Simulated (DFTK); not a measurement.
Write the native input for DFTK 0.8.2 that does the following.

```yaml
Task: equation of state
Functional: PBE
Potentials_or_basis: dojo.nc.sr.pbe.v0_4_1.standard.upf (PBE)
Cutoff: 1143 eV
k_mesh: 9 × 9 × 9
Occupations: fermi-dirac, width 0.05 eV
Spin: no spin polarisation
Valence_electrons: Ru 16, Si 4
Volume_scales: "[0.94, 0.96, 0.98, 1.0, 1.02, 1.04, 1.06]"
SCF_tolerance_on_the_density: 1e-06
```

Crystal: SiRu.

```xyz
2
Lattice="2.9161 0.0000 0.0000 0.0000 2.9161 0.0000 0.0000 0.0000 2.9161" Properties=species:S:1:pos:R:3 pbc="T T T"
Ru    0.0000    0.0000    0.0000
Si    1.4581    1.4581    1.4581
```

The cell comes from a database or a generator and needn't be the stable form of this composition.

The input as run:

run.jl

```julia
using DFTK
using PseudoPotentialData
using Unitful, UnitfulAtomic
using LinearAlgebra, Printf
include("save.jl")
disable_threading()

# lattice vectors are the columns
lattice = austrip(1u"Å") * [    2.91612407            0.0            0.0;
                      0.0     2.91612407            0.0;
                      0.0            0.0     2.91612407]
symbols   = [:Ru, :Si]
positions = [[0.0, 0.0, 0.0],
             [0.5, 0.5, 0.5]]
pseudopotentials = PseudoFamily("dojo.nc.sr.pbe.v0_4_1.standard.upf")
elements = Dict(s => ElementPsp(s, pseudopotentials) for s in unique(symbols))
atoms    = [elements[s] for s in symbols]

build_model(lattice, positions; symmetries=true) =
    model_DFT(lattice, atoms, positions;
              functionals=PBE(),
              temperature=austrip(0.05u"eV"),
              smearing=Smearing.FermiDirac(),
              symmetries)
Ecut  = 42.0  # hartree
kgrid = [9, 9, 9]
tol   = 1e-6
to_GPa = ustrip(uconvert(u"GPa", 1u"hartree/bohr^3"))

results["points"] = []
for scale in [0.94, 0.96, 0.98, 1.0, 1.02, 1.04, 1.06]
    println("\n=== scale = ", scale)
    model = build_model(cbrt(scale) * lattice, positions)
    basis = PlaneWaveBasis(model; Ecut, kgrid)
    t0 = time()
    scfres = self_consistent_field(basis;
                                   tol,
                                   nbandsalg=AdaptiveBands(model; n_bands_converge=15))
    seconds = time() - t0
    @printf "SCF: %d iterations, %.1f s\n" scfres.n_iter seconds
    forces = compute_forces_cart(scfres)
    stress = compute_stresses_cart(scfres)
    @printf "V = %.5f Å^3  F = %.8f Ha  max force = %.5f eV/Å  p = %.4f GPa\n" ustrip(auconvert(u"Å^3", model.unit_cell_volume)) scfres.energies.total ustrip(auconvert(u"eV/Å", maximum(norm, forces))) (-tr(stress) / 3 * to_GPa)
    push!(results["points"], save_scf!(scfres; forces, stress, d=Dict{String,Any}("seconds" => seconds, "n_matvec" => get(scfres, :n_matvec, 0))))
end

# third-order Birch-Murnaghan fit in x = V^(-2/3)
V = [0.94, 0.96, 0.98, 1.0, 1.02, 1.04, 1.06] * abs(det(lattice))
E = [p["total"] for p in results["points"]]
x = V .^ (-2 / 3)
c = [x .^ 0 x x .^ 2 x .^ 3] \ E
Δ = c[3]^2 - 3c[2] * c[4]
if Δ > 0
    x0 = (-c[3] + sqrt(Δ)) / 3c[4]
    B0 = 4 / 9 * x0^(7 / 2) * (2c[3] + 6c[4] * x0)
    @printf "V0 = %.4f Å^3  B0 = %.2f GPa\n" ustrip(auconvert(u"Å^3", x0^(-3 / 2))) B0 * to_GPa
end
```

Potentials or basis: dojo.nc.sr.pbe.v0_4_1.standard.upf (PBE).

Command:

```sh
$ julia --threads=1 run.jl  # save.jl only writes the numbers to a file and isn't shown; printed stress counts tension as positive; times include loading and compiling
```

Results of the run:

The equilibrium volume is 12.68 Å³/atom, the bulk modulus is 259 GPa and the pressure derivative of the bulk modulus is 4.4.

Run time: 19 min on 1 thread of AMD EPYC 7571 (shared host), peak memory 1.6 GiB.
